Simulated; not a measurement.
Runs of the program on NaCrO2. It takes space group R-3m (No. 166, trigonal). Conventional cell: a = 2.991 Å, b = 2.991 Å, c = 15.762 Å, α = 90.00°, β = 90.00°, γ = 120.00°. Around Cr (site symmetry -3m) lie 6 O at 2.02 Å. Na (site symmetry -3m) is surrounded by 6 O at 2.34 Å. Around O (site symmetry 3m) lie 3 Cr at 2.02 Å. The cell is a database's computed one.

| task | level | cell | cutoff (eV) | points for each segment of the path | gap on the mesh (eV) | pressure (GPa) | moment (μB) | relaxed volume (Å³/atom) | largest force (eV/Å) |
| --- | --- | --- | --- | --- | --- | --- | --- | --- | --- |
| relaxation of cell and atoms | BLYP+D4 | relaxed | 420 | - | 1.31 | 0.0 | 3.00 | (b) | - |
| relaxation of cell and atoms | BLYP | relaxed | 420 | - | 1.41 | 0.0 | 3.00 | 10.80 | - |
| band structure | BLYP | as given | 420 | 14 | (a) | 8.8 | 3.00 | - | (c) |
| relaxation of cell and atoms | BLYP+D3(BJ) | relaxed | 420 | - | 1.25 | 0.0 | 3.00 | 10.13 | - |
| band structure | r2SCAN | as given | 500 | 14 | 2.47 | -0.2 | 3.00 | - | 0.09 |

Alike in all rows: potentials or basis built-in PAW; spin collinear, ferromagnetic start; k mesh 10 × 10 × 10; smearing fermi-dirac 0.05 eV.

Q: Fill in the values left out.

A: (a) 1.24; (b) 10.38; (c) 0.19.

Caveats: a cell with one magnetic atom can't hold antiferromagnetic order, which such compounds often take; the PAW data sets come from PBE, with cores solved anew for the run's functional, which leaves a small shift of forces and pressure; the plane-wave basis is chosen anew once the cell has moved, so the energies of steps on either side of that aren't comparable (some runs); the magnetic or orbital state may not be the lowest (some runs).

A k mesh can miss the band edges.

Runs at the PBE level aren't shown here.

Wall times with 4 atoms in the input: BLYP band structure, 13 s; BLYP cell relaxation, 17 s; r2SCAN band structure, 27 s; BLYP+D3(BJ) cell relaxation, 41 s; BLYP+D4 cell relaxation, 43 s. They ran on 2 threads of various AMD EPYC, Arm Neoverse and Intel Xeon processors. Launch command: `dft run input.yaml --threads 2 --pin off --max-ram 5632MiB --backend cpu --events-out ev --progress --plain --runs-dir out`. Each time covers all that its run computed. The hosts were shared, so the times are rough. The program was a development build.
